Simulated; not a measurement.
## Course of a relaxation: NbB2

Recipe of this trial structure of NbB2: random cell by space group and Wyckoff sites (Amm2, No. 38). Its size is a rough estimate.

```
CELL_PARAMETERS angstrom
2.49788 0.00000 0.00000
0.00000 2.55106 2.50842
0.00000 -2.55106 2.50842
ATOMIC_POSITIONS crystal
Nb 0.00000 0.80667 0.80667
B 0.00000 0.16820 0.16820
B 0.00000 0.47555 0.47555
```

Computed with DFT PBE, scalar-relativistic, plane waves, PAW. Cutoff 420 eV, Gaussian smearing, Γ-centred meshes. Cell and atoms relax first on a coarse mesh and then on a finer one. In between, the cell is made exact in the group found at 0.06 Å. In metals the finer mesh still leaves noise of several meV/atom or more. The steps can't lower the symmetry of their start. No spin polarisation in the relaxation; trial moments died out in a coarse test.

Steps on the 6×6×6 mesh (3 atoms, 10 steps). The free energy counts from the last step; the plane-wave basis is renewed at times, which shifts energy and pressure.

```csv
step,ΔF (meV/atom),V (Å³/atom),P (GPa),largest force component (eV/Å)
1,1586.6,10.66,57.18,10.508
2,873.3,11.12,38.91,6.003
3,393.3,11.49,24.46,2.190
4,137.8,11.77,13.31,0.542
5,20.6,11.96,5.32,0.206
6,11.0,12.21,0.46,0.049
7,10.9,12.24,-0.04,0.010
8,0.2,12.24,0.80,0.058
9,0.0,12.29,0.09,0.023
10,0.0,12.29,0.09,0.023
```

The relaxed structure, after a last relaxation on the converged mesh:

Space group Cmmm (No. 65). a = 4.593 Å, b = 6.119 Å, c = 2.636 Å, α = 90.00°, β = 90.00°, γ = 90.00°
```tsv
atom	site	symmetry	x	y	z
Nb	2a	mmm	0.0000	0.0000	0.0000
B	4i	m2m	0.5000	0.8689	0.0000
```

The symmetry goes from Amm2 (No. 38) to Cmmm (No. 65). The volume per atom grows by 15.9 %, from 10.7 to 12.3 Å³. The shortest distance goes from 1.54 Å (B–B) to 1.60 Å (B–B). The energy falls by about 1.6 eV/atom (the start's value is from the coarse mesh). The end is written in a standard setting, so origin, axes and order of atoms can differ from the start's. Around Nb lie 2 B at 2.26 Å, 4 B at 2.43 Å and 2 Nb at 2.64 Å; B is surrounded by 1 B at 1.60 Å, 1 Nb at 2.26 Å and 2 Nb at 2.43 Å.

* Volume per atom: 12.35 Å³
* Density: 5.13 g/cm³
* Energy over the elements: +0.92 eV/atom
* Gap on the 12×12×18 mesh of the 3-atom cell: 0 eV (a metal)

Energies over the elements count from the elements' standard structures at the same level, with no fitted energy shifts.

The last run used Gaussian smearing of 0.10 eV. A structure relaxed within its symmetry needn't be a true minimum. In all, the 3 runs took 47 s on 1 thread of Intel(R) Xeon(R) 6975P-C (Granite Rapids), with other jobs on the host. Another cell of NbB2 relaxed alike, in P6/mmm (a cell as deposited in COD), lies 1.65 eV/atom lower, so this cell isn't the stable form at this level.
